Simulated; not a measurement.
Run this with the program, Python API and show what comes out.

Script `gds.py`:
```python
from dataclasses import dataclass

import dft as az
from tabulate import tabulate


@dataclass(frozen=True)
class RunConfig:
    smearing_width: float = 0.01


cfg = RunConfig()


def main() -> None:
    xtal = (
        az.Lattice.of([0.0, 2.795598, 2.795598], [2.795598, 0.0, 2.795598], [2.795598, 2.795598, 0.0])
        .atom("Gd", [0.0, 0.0, 0.0])
        .atom("S", [0.5, 0.5, 0.5])
        .moments(Gd=7)
    )

    job = (
        xtal.calculation()
        .functional(az.Functional.PBESOL)
        .basis(47 * az.Ry)
        .kpoints(4)
        .occupations(az.OccupationsMethod.FERMI_DIRAC, width=cfg.smearing_width)
        .spin("collinear")
        .mixing("anderson", preconditioner="local_kerker")
        .band_table()
    )
    typed = job.input()
    rows = []
    for value in [0.1, 0.3, 0.6]:
        edited = typed.set(az.key.scf.mixing.beta, value)
        rep = az.Session.from_dict(edited).plan().execute().report
        rows.append((value, rep["free_energy_ev"], rep["n_iterations"], len(rep["eigenvalues_ev"][0]) if "eigenvalues_ev" in rep else 0))
    print(tabulate(rows, headers=["beta", "F eV", "iterations", "bands listed"], floatfmt=".4f", tablefmt="pipe"))
    print(edited.to_yaml())


if __name__ == "__main__":
    main()
```

```console
$ python gds.py
|   beta |        F eV |   iterations |   bands listed |
|-------:|------------:|-------------:|---------------:|
| 0.1000 | -10117.2294 |           27 |             20 |
| 0.3000 | -10117.2294 |           17 |             20 |
| 0.6000 | -10117.2294 |           14 |             20 |
crystal:
  lattice:
    - [0.0, 2.795598, 2.795598]
    - [2.795598, 0.0, 2.795598]
    - [2.795598, 2.795598, 0.0]
  atoms:
    - { symbol: Gd, position: [0.0, 0.0, 0.0] }
    - { symbol: S, position: [0.5, 0.5, 0.5] }
basis:
  ecutwfc: 639.467576780718
kpoints:
  mp_grid:
    grid: [4, 4, 4]
hamiltonian:
  xc: pbesol
magnetization:
  spin_polarized: true
  per_species:
    Gd: 7.0
scf:
  mixing:
    algorithm: anderson
    preconditioner: local_kerker
    beta: 0.6
  occupations:
    method: fermi_dirac
    width: 0.01
output:
  eigenvalues: true
```

Notes:
- These settings explore the input space; cutoff and mesh may be short of convergence.
- Open f shells: without a Hubbard U, without spin-orbit coupling; the state reached hangs on the start and needn't be the lowest.
- For a metal this mesh is far too coarse, so the numbers only illustrate the procedure.
- The structure comes from a database of computed cells and needn't be a stable or known phase.
- The whole script took 8.1 s on 1 thread of Intel(R) Xeon(R) 6975P-C (Granite Rapids), with other jobs on the host, peak memory 0.46 GiB.
